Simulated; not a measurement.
# YbAl3 (Pm-3m): equation of state

An exercise on one series of results from a longer session: the logs are not shown, and one member is left open.

Method: DFT PBE, scalar-relativistic, plane waves, PAW.

## The structure to begin with

The structure is cubic, space group Pm-3m (No. 221). The conventional cell has a = 4.226 Å, b = 4.226 Å, c = 4.226 Å, α = 90.00°, β = 90.00°, γ = 90.00°. Yb (site symmetry m-3m) has 12 Al at 2.99 Å as nearest neighbours. Al (site symmetry 4/mmm) has 4 Yb at 2.99 Å and 8 Al at 2.99 Å as nearest neighbours.

Structure file:

```
CELL_PARAMETERS angstrom
4.22585 0.00000 0.00000
0.00000 4.22585 0.00000
0.00000 0.00000 4.22585
ATOMIC_POSITIONS crystal
Yb 0.00000 0.00000 0.00000
Al 0.00000 0.50000 0.50000
Al 0.50000 0.50000 0.00000
Al 0.50000 0.00000 0.50000
```

An earlier run at PBE left this cell at 18.866 Å³/atom and 0.00 GPa (10×10×10 mesh).

Volume factors to run: 0.980, 1.020, 0.960, 1.040.

The first run:

Contents of input.yaml:

```yaml
crystal:
  lattice:
    - [4.1974831944, 0.0, 0.0]
    - [0.0, 4.1974831944, 0.0]
    - [0.0, 0.0, 4.1974831944]
  atoms:
    - { symbol: Yb, position: [0.0, 0.0, 0.0] }
    - { symbol: Al, position: [0.0, 0.5, 0.5] }
    - { symbol: Al, position: [0.5, 0.5, 0.0] }
    - { symbol: Al, position: [0.5, 0.0, 0.5] }
basis:
  ecutwfc: 420
  ecutrho_ratio: 4
kpoints:
  mp_grid: { grid: [10, 10, 10] }
hamiltonian:
  xc: pbe
scf:
  occupations: { method: gaussian, width: 0.05 }
output:
  forces: true
  stress: true
  eigenvalues: true
```

Command:

```console
dft run input.yaml --threads 2 --pin off --max-ram 5120MiB --backend cpu --events-out ev --progress --plain --runs-dir out
```

Steps of the session up to this table: At 0.980 of the relaxed volume; Volume × 1.020; At 0.960 of the relaxed volume; Scaling the volume by 1.040.

One of the session's tables, all rows but one given; the rest of the session is left out.

It belongs to the step «Energy and pressure against volume». 

| volume (Å³/atom) | energy (meV/atom) | pressure (GPa) |
| --- | --- | --- |
| 18.111 | 7.07 | 3.11 |
| 18.489 | 1.71 | 1.47 |
| 18.866 | 0.00 | 0.00 |
| 19.243 | ? | ? |
| 19.621 | 6.11 | -2.50 |

Estimate the missing values for volume (Å³/atom) = 19.243.

Worked estimate for «energy (meV/atom)». A straight line through the neighbours (18.866, 0.00) and (19.621, 6.11) gives 0.00 + (6.11 − 0.00) × (19.243 − 18.866) / (19.621 − 18.866) = 3.05; a parabola fitted to 3 rows on both sides gives 1.46.

The run gave: energy (meV/atom): 1.58; pressure (GPa): -1.32. In «energy (meV/atom)» the line misses by +1.47 and the parabola by -0.12.

Run times: 5 of the runs behind this (PBE single point; inputs of 4 atoms) needed 3.2 to 20 s of wall time each (median 3.7 s), on 2 threads of Arm Neoverse V1. The hosts were shared with other jobs. The program was a development build.
